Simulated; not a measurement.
# TiRh under pressure: fit and missing row

TiRh, Pm-3m, a = 3.110 Å. The structure is a Materials Project entry; whether it is the stable form wasn't checked. The program: PBE, PAW, 420 eV, Γ-centred 14×14×14 mesh on 2 atoms, Gaussian smearing 0.10 eV; no spin polarisation. Cell and atoms are relaxed at each pressure, and no other structure is tried, so the rows at high pressure may lie past a change of phase.

| V (Å³/atom) | P (GPa) |
| --- | --- |
| 12.246 | 60.00 |
| 13.301 | 30.00 |
| 14.035 | 15.00 |
| 14.457 | 8.00 |
| 14.807 | 2.95 |
| 15.035 | -0.01 |
| ? | -3.03 |

Task: Take V0 = 15.035 Å³/atom, count pressures from its P0 = -0.01 GPa, fit the third-order Birch–Murnaghan form to the other rows, and predict the missing volume.

Result: With the Eulerian strain f = ½[(V0/V)^(2/3) − 1] and y = (P − P0)/[3f(1 + 2f)^(5/2)], the form is the line y = B0 + 1.5 B0 (B0′ − 4) f. Rows (f, y): 0.07329, 193.9; 0.04256, 191.6; 0.02348, 190.0; 0.01324, 188.9; 0.00512, 187.9. Means f = 0.03154, y = 190.46; Σ(Δf)² = 0.002962, ΣΔfΔy = 0.2561; the slope is their ratio. y = 187.7 + 86.44 f GPa, so B0 = 187.7 GPa and B0′ = 4 + 2 × (86.44)/(3 × 187.7) = 4.31. P = -3.03 GPa is met at f = -0.00553 (y = 187.22), so V = V0 (1 + 2f)^(−3/2) = 15.288 Å³/atom. The run gave 15.289 Å³/atom, so the fit is 0.001 Å³/atom too low, within the rms miss on the fitted rows (0.001 Å³/atom).

Timing: 7 of the runs behind this (inputs of 2 atoms) took 8.9 to 19 s of wall time each (median 17 s), on 1 to 2 threads of Arm Neoverse V1 (where recorded). For example: PBE cell relaxation, 8.9 s on 2 threads. Some hosts were shared with other jobs. The program was a development build.
